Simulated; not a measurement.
A plane-wave DFT run (scalar-relativistic PAW potentials unless the input names others): input and command.

```yaml
crystal:
  lattice:
    - [4.166482423, 0.0, 0.0]
    - [0.0, 4.166482423, 0.0]
    - [0.0, 0.0, 7.0535428839]
  atoms:
    - { symbol: Xx, position: [0.5, 0.0, 0.2001647126] }
    - { symbol: Sr, position: [0.0, 0.5, 0.7998352874] }
    - { symbol: Cl, position: [0.5, 0.0, 0.6437999404] }
    - { symbol: Cl, position: [0.0, 0.5, 0.3562000596] }
    - { symbol: F, position: [0.0, 0.0, 0.0] }
    - { symbol: F, position: [0.5, 0.5, 0.0] }
basis:
  ecutwfc: 420
kpoints:
  mp_grid: { grid: [6, 6, 4] }
hamiltonian:
  xc: pbesol
scf:
  occupations: { method: gaussian, width: 0.02 }
  max_iter: 50
output:
  forces: true
  eigenvalues: true
  stress: true
```

```bash
dft run input.yaml --threads 1 --pin off --max-ram 2560MiB --backend cpu --events-out ev --progress --plain --runs-dir out
```

Problem. What will the program do with this input?

Solution. The program refuses it, because of an unknown element (crystal.atoms[0].symbol: "Sr" → "Xx"). With the sound run's settings it is accepted.

Abridged log:
```
Error: YAML parse error: error: line 7 column 17: `Xx` is not an element symbol (H … Og, case-exact)
 --> <input>:7:17
  |
5 |     - [0.0, 0.0, 7.0535428839]
6 |   atoms:
7 |     - { symbol: Xx, position: [0.5, 0.0, 0.2001647126] }
  |                 ^ `Xx` is not an element symbol (H … Og, case-exact)
8 |     - { symbol: Sr, position: [0.0, 0.5, 0.7998352874] }
9 |     - { symbol: Cl, position: [0.5, 0.0, 0.6437999404] }
  |
```